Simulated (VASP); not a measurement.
# BaO2 (I4/mmm) in VASP: further runs

Runs on BaO2. Level: PBE. Tasks: relaxation of cell and atoms.

All numbers are computed with VASP 6.6.1; they aren't measurements. Logs are shortened: lines on timing, memory, paths and dates and some standing lists are left out, and cuts for length are marked.

### Step 1. The structure

It takes space group I4/mmm (No. 139, tetragonal). Conventional cell: a = 3.802 Å, b = 3.802 Å, c = 6.779 Å, α = 90.00°, β = 90.00°, γ = 90.00°. Ba (site symmetry 4/mmm) has 10 O at 2.65 to 2.79 Å as nearest neighbours. O (site symmetry 4mm) is surrounded by 1 O at 1.48 Å.

### Step 2. Relaxation of cell and atoms, PBE

The input, INCAR:

```
SYSTEM = BaO2
ALGO = Normal
EDIFF = 1E-6
EDIFFG = -0.01
ENCUT = 520
GGA = PE
IBRION = 2
ISIF = 3
ISMEAR = 0
LASPH = .TRUE.
LCHARG = .FALSE.
LREAL = .FALSE.
LWAVE = .FALSE.
NELM = 120
NSW = 90
PREC = Accurate
SIGMA = 0.1
```

The input, KPOINTS:

```
k-points
0
G
  10 10 10
  0 0 0
```

The input, POSCAR:

```
BaO2
1.0
   -1.9008000000      1.9008000000      3.3893000000
    1.9008000000     -1.9008000000      3.3893000000
    1.9008000000      1.9008000000     -3.3893000000
Ba O
1 2
Direct
    0.0000000000      0.0000000000      0.0000000000
    0.3907000000      0.3907000000      0.0000000000
    0.6093000000      0.6093000000      0.0000000000
```

Potentials or basis: VASP PAW PBE potentials, release 64 (Ba_sv, O).

Run with:

```
$ cat potpaw_PBE.64/Ba_sv/POTCAR potpaw_PBE.64/O/POTCAR > POTCAR
$ mpirun -np 1 vasp_std > vasp.out
```

OUTCAR:

```text
SYSTEM = BaO2
   EDIFF = 1E-6
   EDIFFG = -0.01
   ENCUT = 520
   GGA = PE
   IBRION = 2
   ISIF = 3
   ISMEAR = 0
   LASPH = .TRUE.
   LREAL = .FALSE.
   NELM = 120
   NSW = 90
   PREC = Accurate

 ion  position               nearest neighbor table
   1  0.000  0.000  0.000-   2 2.65   3 2.65   3 2.79   3 2.79   3 2.79   2 2.79   2 2.79   2 2.79
                             3 2.79   2 2.79
   2  0.391  0.391  0.000-   3 1.48   1 2.65   1 2.79   1 2.79   1 2.79   1 2.79
   3  0.609  0.609  0.000-   2 1.48   1 2.65   1 2.79   1 2.79   1 2.79   1 2.79

  LATTYP: Found a body centered tetragonal cell.
 ALAT       =     3.8016000000
 C/A-ratio  =     1.7830913300

  Lattice vectors:

 A1 = (  -1.9008000000,   1.9008000000,   3.3893000000)
 A2 = (   1.9008000000,  -1.9008000000,   3.3893000000)
 A3 = (   1.9008000000,   1.9008000000,  -3.3893000000)

Analysis of symmetry for initial positions (statically):
=====================================================================
 Subroutine PRICEL returns:
 Original cell was already a primitive cell.

 Routine SETGRP: Setting up the symmetry group for a
 body centered tetragonal supercell.

 Subroutine GETGRP returns: Found 16 space group operations
 (whereof 16 operations were pure point group operations)
 out of a pool of 16 trial point group operations.

The static configuration has the point symmetry D_4h.

Analysis of symmetry for dynamics (positions and initial velocities):
=====================================================================
 Subroutine PRICEL returns:
 Original cell was already a primitive cell.

 Routine SETGRP: Setting up the symmetry group for a
 body centered tetragonal supercell.

 Subroutine GETGRP returns: Found 16 space group operations
 (whereof 16 operations were pure point group operations)
 out of a pool of 16 trial point group operations.

The dynamic configuration has the point symmetry D_4h.

 Subroutine INISYM returns: Found 16 space group operations
 (whereof 16 operations are pure point group operations),
 and found     1 'primitive' translations

----------------------------------------------------------------------------------------

                                     Primitive cell

  volume of cell :      48.9827

  direct lattice vectors                    reciprocal lattice vectors
    -1.900800000  1.900800000  3.389300000     0.000000000  0.263047138  0.147523087
     1.900800000 -1.900800000  3.389300000     0.263047138  0.000000000  0.147523087
     1.900800000  1.900800000 -3.389300000     0.263047138  0.263047138  0.000000000

  length of vectors
     4.325902885  4.325902885  4.325902885     0.301590547  0.301590547  0.372004830

  position of ions in fractional coordinates (direct lattice)
     0.000000000  0.000000000  0.000000000
     0.390700000  0.390700000  0.000000000
     0.609300000  0.609300000  0.000000000

  ion indices of the primitive-cell ions
   primitive index   ion index
                 1           1
                 2           2
                 3           3

----------------------------------------------------------------------------------------

 KPOINTS: k-points

Automatic generation of k-mesh.
 Grid dimensions read from file:
 generate k-points for:   10   10   10

 Generating k-lattice:

  Cartesian coordinates                     Fractional coordinates (reciprocal lattice)
     0.000000000  0.026304714  0.014752309     0.100000000  0.000000000 -0.000000000
     0.026304714  0.000000000  0.014752309     0.000000000  0.100000000 -0.000000000
     0.026304714  0.026304714  0.000000000     0.000000000  0.000000000  0.100000000

  Length of vectors
     0.030159055  0.030159055  0.037200483

  Shift w.r.t. Gamma in fractional coordinates (k-lattice)
     0.000000000  0.000000000  0.000000000

 Subroutine IBZKPT returns following result:
 ===========================================

 Found    102 irreducible k-points:

 Following reciprocal coordinates:
            Coordinates               Weight
  0.000000  0.000000  0.000000      1.000000
  0.100000  0.000000  0.000000      8.000000
  0.200000  0.000000  0.000000      8.000000
  0.300000  0.000000 -0.000000      8.000000
  0.400000 -0.000000  0.000000      8.000000
  0.500000  0.000000  0.000000      4.000000
[... 16 lines left out ...]
  0.300000  0.300000 -0.000000      8.000000
  0.400000  0.300000 -0.000000     16.000000
 [... further k-points ...]
   k-points           NKPTS =    102   k-points in BZ     NKDIM =    102   number of bands    NBANDS=     15
   number of dos      NEDOS =    301   number of ions     NIONS =      3
   total plane-waves  NPLWV =  32768
   dimension x,y,z NGX =    32 NGY =   32 NGZ =   32
   dimension x,y,z NGXF=    64 NGYF=   64 NGZF=   64
   ions per type =               1   2
   NGX,Y,Z   is equivalent  to a cutoff of  12.30, 12.30, 12.30 a.u.
   NGXF,Y,Z  is equivalent  to a cutoff of  24.60, 24.60, 24.60 a.u.
 SYSTEM =  BaO2
   PREC   = accura    normal or accurate (medium, high low for compatibility)
   ISTART =      0    job   : 0-new  1-cont  2-samecut
   ICHARG =      2    charge: 1-file 2-atom 10-const
   ISPIN  =      1    spin polarized calculation?
   LNONCOLLINEAR =      F non collinear calculations
   LSORBIT =      F    spin-orbit coupling
   LASPH  =      T    aspherical Exc in radial PAW
   ENCUT  =  520.0 eV  38.22 Ry    6.18 a.u.   8.04  8.04  8.04*2*pi/ulx,y,z
   NELM   =    120;   NELMIN=  2; NELMDL= -5     # of ELM steps
   EDIFF  = 0.1E-05   stopping-criterion for ELM
   LREAL  =      F    real-space projection
   EDIFFG = -.1E-01   stopping-criterion for IOM
   NSW    =     90    number of steps for IOM
   IBRION =      2    ionic relax: 0-MD 1-quasi-New 2-CG
   NFREE  =      1    steps in history (QN), initial steepest desc. (CG)
   ISIF   =      3    stress and relaxation
   ISYM   =      2    0-nonsym 1-usesym 2-fastsym
   POTIM  = 0.5000    time-step for ionic-motion
   TEBEG  =    0.0;   TEEND  =   0.0 temperature during run
   PSTRESS=    0.0 pullay stress
   NELECT =      22.0000    total number of electrons
   NUPDOWN=      -1.0000    fix difference up-down
   EMIN   =  10.00;   EMAX   =-10.00  energy-range for DOS
   EFERMI =   0.00;   METHOD = LEGACY
   ISMEAR =     0;   SIGMA  =   0.10  broadening in eV -4-tet -1-fermi 0-gaus
   EFERMI_NEDOS =   21; number of points for ismear=-14 and -15
   IALGO  =     38    algorithm
   IMIX   =      4    mixing-type and parameters
     AMIX     =   0.40;   BMIX     =  1.00
     AMIX_MAG =   1.60;   BMIX_MAG =  1.00
  volume/ion in A,a.u.               =      16.33       110.18
  Fermi-wavevector in a.u.,A,eV,Ry     =   1.253723  2.369192 21.385913  1.571820
  Thomas-Fermi vector in A             =   2.387562
   LORBIT       =      0    0 simple, 1 ext, 2 COOP (PROOUT), +10 PAW based schemes
   GGA     = PE    functional components
   LHFCALC =     F    Hartree Fock is set to
   AEXX    =    0.0000 exact exchange contribution
   IVDW    =     0    specifies the selected vdW correction
   LEPSILON=     F    determine dielectric tensor
   LRPA    =     F    only Hartree local field effects (RPA)
 conjugate gradient relaxation of ions
 non-spin polarized calculation
 Gauss-broadening in eV      SIGMA  =   0.10
  energy-cutoff  :      520.00
  volume of cell :       48.98
 maximum number of plane-waves:      1331
   NGX = 17   NGY = 17   NGZ = 17

--------------------------------------- Ionic step        1  -------------------------------------------

 number of electron      21.9999997 magnetization

 Free energy of the ion-electron system (eV)
  ---------------------------------------------------
  ext. energy  EPLUGINS =         0.00000000
  ---------------------------------------------------
  free energy    TOTEN  =       -17.32554864 eV

  energy without entropy =      -17.32554864  energy(sigma->0) =      -17.32554864

------------------------ aborting loop because EDIFF is reached ----------------------------------------

  FORCE on cell =-STRESS in cart. coord.  units (eV):
  Direction    XX          YY          ZZ          XY          YZ          ZX
  --------------------------------------------------------------------------------------
  -------------------------------------------------------------------------------------
  Total        1.3562650      1.3562650      1.9968649      0.0000000     -0.0000000      0.0000000
  in kB       44.3621185     44.3621185     65.3155250      0.0000000     -0.0000000      0.0000000
  external PRESSURE =      51.3465873 kB  Pullay stress =       0.0000000 kB
[... 92 lines left out ...]
  FREE ENERGIE OF THE ION-ELECTRON SYSTEM (eV)
  ---------------------------------------------------
  free  energy   TOTEN  =       -17.3606296939 eV

  energy  without entropy=      -17.3606296939  energy(sigma->0) =      -17.36062969

[... ionic steps 4 to 7 ...]

--------------------------------------- Ionic step        8  -------------------------------------------

 number of electron      21.9999992 magnetization

------------------------ aborting loop because EDIFF is reached ----------------------------------------
[... 69 lines left out ...]
--------------------------------------- Ionic step       10  -------------------------------------------

 number of electron      21.9999992 magnetization

 Free energy of the ion-electron system (eV)
  ---------------------------------------------------
  ext. energy  EPLUGINS =         0.00000000
  ---------------------------------------------------
  free energy    TOTEN  =       -17.37157285 eV

  energy without entropy =      -17.37157285  energy(sigma->0) =      -17.37157285

 E-fermi :   2.5856     XC(G=0):  -9.6874

 val. band max:        2.1813006685   @ k =   0.5000   0.5000   0.5000
 cond. band min:       4.4314418886   @ k =   0.5000   0.5000   0.5000
 fundamental gap:      2.2501412201
 Fermi energy:         2.5856068486

 k-point     1 :       0.0000    0.0000    0.0000
  band No.  band energies     occupation
      1     -24.2511      2.00000
      2     -18.2157      2.00000
      3     -12.1392      2.00000
      4      -9.0709      2.00000
      5      -9.0195      2.00000
      6      -9.0195      2.00000
      7      -3.8502      2.00000
      8      -1.1637      2.00000
      9      -1.1637      2.00000
     10       1.1502      2.00000
     11       1.1502      2.00000
     12       5.4613      0.00000
     13       6.6184      0.00000
     14       7.0071      0.00000
[... 401 lines left out ...]
      2     -18.4418      2.00000
      3     -12.4251      2.00000
      4      -9.8367      2.00000
      5      -9.4360      2.00000
      6      -9.1151      2.00000
      7      -2.8682      2.00000
      8      -1.6812      2.00000
      9      -1.1968      2.00000
     10       1.0607      2.00000
     11       1.7036      2.00000
     12       5.7365      0.00000
     13       7.8964      0.00000
     14       8.6785      0.00000
     15       9.2854      0.00000

 [... further k-points ...]

------------------------ aborting loop because EDIFF is reached ----------------------------------------

  FORCE on cell =-STRESS in cart. coord.  units (eV):
  Direction    XX          YY          ZZ          XY          YZ          ZX
  --------------------------------------------------------------------------------------
  -------------------------------------------------------------------------------------
  Total       -0.0031114     -0.0031114     -0.0008161      0.0000000      0.0000000      0.0000000
  in kB       -0.0957342     -0.0957342     -0.0251101      0.0000000      0.0000000      0.0000000
  external PRESSURE =      -0.0721929 kB  Pullay stress =       0.0000000 kB
[... 18 lines left out ...]
  FREE ENERGIE OF THE ION-ELECTRON SYSTEM (eV)
  ---------------------------------------------------
  free  energy   TOTEN  =       -17.3715728524 eV

  energy  without entropy=      -17.3715728524  energy(sigma->0) =      -17.37157285

 reached required accuracy - stopping structural energy minimisation
```

It took 3.7 min on 1 thread of Intel Xeon 6975P-C (Granite Rapids), shared host; peak memory 0.24 GiB.

What came out:

```yaml
Free_energy: -17.3716 eV
Relaxed_volume: 17.36 Å³/atom
Relaxed_cell: a = 4.431 Å, b = 4.431 Å, c = 4.431 Å, α = 128.31°, β = 128.31°, γ = 76.12°
Space_group_after_relaxing_to_0.05_Å: I4/mmm (No. 139)
Energy_gained_by_relaxing: 15.3 meV/atom
Ionic_steps: 10
Pressure_after_relaxing: 0.0 GPa
Band_gap_on_the_k_mesh: 2.25 eV, direct
```

The path:
```tsv
step	energy change (eV)	largest force (eV/Å)	pressure (GPa)	volume (Å³)
1	0.0000	0.2849	5.13	48.98
2	-0.0145	1.0490	-2.20	52.78
3	-0.0351	0.5242	0.73	51.07
4	-0.0427	0.2200	-0.32	52.45
5	-0.0449	0.0270	-0.02	52.01
6	-0.0456	0.0218	-0.05	52.03
7	-0.0460	0.0131	-0.04	52.08
8	-0.0460	0.0125	-0.04	52.09
9	-0.0460	0.0321	0.06	52.04
10	-0.0460	0.0016	-0.01	52.07
```

Final structure:
```
CELL_PARAMETERS angstrom
-1.93162 1.93162 3.48898
1.93162 -1.93162 3.48898
1.93162 1.93162 -3.48898
ATOMIC_POSITIONS crystal
Ba 0.00000 0.00000 0.00000
O 0.39228 0.39228 0.00000
O 0.60772 0.60772 0.00000
```

Caveat: spin-orbit coupling is left out, which moves the levels of the heavy elements. A k mesh can miss the band edges.

### Step 3. Relaxation of cell and atoms, PBE

This run uses another cell than the first one, of 17.36 Å³/atom, 1.063 times its volume.

Edit INCAR of step 2 so:

```diff
@@ -2,4 +2,4 @@
 ALGO = Normal
-EDIFF = 1E-6
-EDIFFG = -0.01
+EDIFF = 1E-7
+EDIFFG = -0.005
 ENCUT = 520
@@ -14,3 +14,4 @@
 NELM = 120
-NSW = 90
+NSW = 60
+POTIM = 0.3
 PREC = Accurate
```

KPOINTS is that of step 2.

The input, POSCAR:

```
BaO2                                    
1.0
   -1.9316245611      1.9316245611      3.4889777941
    1.9316245611     -1.9316245611      3.4889777941
    1.9316245611      1.9316245611     -3.4889777941
  Ba              O             
     1     2
Direct
     0.0000000000000000    0.0000000000000000    1.0000000000000000
     0.3922814226320083    0.3922814226320083    0.0000000000000000
     0.6077185773679916    0.6077185773679916    0.0000000000000000
```

Potentials or basis: VASP PAW PBE potentials, release 64 (Ba_sv, O).

Run with:

```
$ cat potpaw_PBE.64/Ba_sv/POTCAR potpaw_PBE.64/O/POTCAR > POTCAR
$ mpirun -np 1 vasp_std > vasp.out
```

Run time: 1.9 min. Hardware: 1 thread of Intel Xeon 6975P-C (Granite Rapids), shared host; peak memory 0.26 GiB.

The run converged. Its results:

```
Free energy                            : -17.3754 eV
Relaxed volume                         : 17.37 Å³/atom
Relaxed cell                           : a = 4.432 Å, b = 4.432 Å, c = 4.432 Å, α = 128.31°, β = 128.31°, γ = 76.12°
Space group after relaxing (to 0.05 Å) : I4/mmm (No. 139)
Energy gained by relaxing              : 0.0 meV/atom
Ionic steps                            : 2
Pressure after relaxing                : 0.0 GPa
Largest force after relaxing           : 0.005 eV/Å
Band gap on the k mesh                 : 2.25 eV, direct
```

Forces in eV/Å, atoms in the order of the input:
```
Ba   0.000  0.000  0.000
O    0.000  0.000  0.005
O    0.000  0.000 -0.005
```

Final structure:
```
Ba O
1.0
    -1.93206    1.93206    3.48952
     1.93206   -1.93206    3.48952
     1.93206    1.93206   -3.48952
Ba O
1 2
Direct
  0.00000 0.00000 0.00000
  0.39227 0.39227 0.00000
  0.60773 0.60773 0.00000
```

Levels at points of the mesh, in eV from the valence-band top:
| k point | band 7 | band 8 | band 9 | band 10 | band 11 | band 12 | band 13 | band 14 | band 15 |
| --- | --- | --- | --- | --- | --- | --- | --- | --- | --- |
| (0.00, 0.00, 0.00) | -6.03 | -3.34 | -3.34 | -1.03 | -1.03 | 3.28 | 4.43 | 4.82 | 6.74 |
| (0.50, 0.00, 0.00) | -4.90 | -4.51 | -4.34 | -0.42 | -0.28 | 2.92 | 4.86 | 5.80 | 6.93 |
| (0.50, 0.50, 0.00) | -5.48 | -3.20 | -3.06 | -2.06 | -0.25 | 4.54 | 6.07 | 6.31 | 7.59 |
| (0.50, 0.50, 0.50) | -5.12 | -3.38 | -3.38 | 0.00 | 0.00 | 2.25 | 3.99 | 5.61 | 7.70 |

Caveat: spin-orbit coupling is left out, which moves the levels of the heavy elements. A k mesh can miss the band edges.
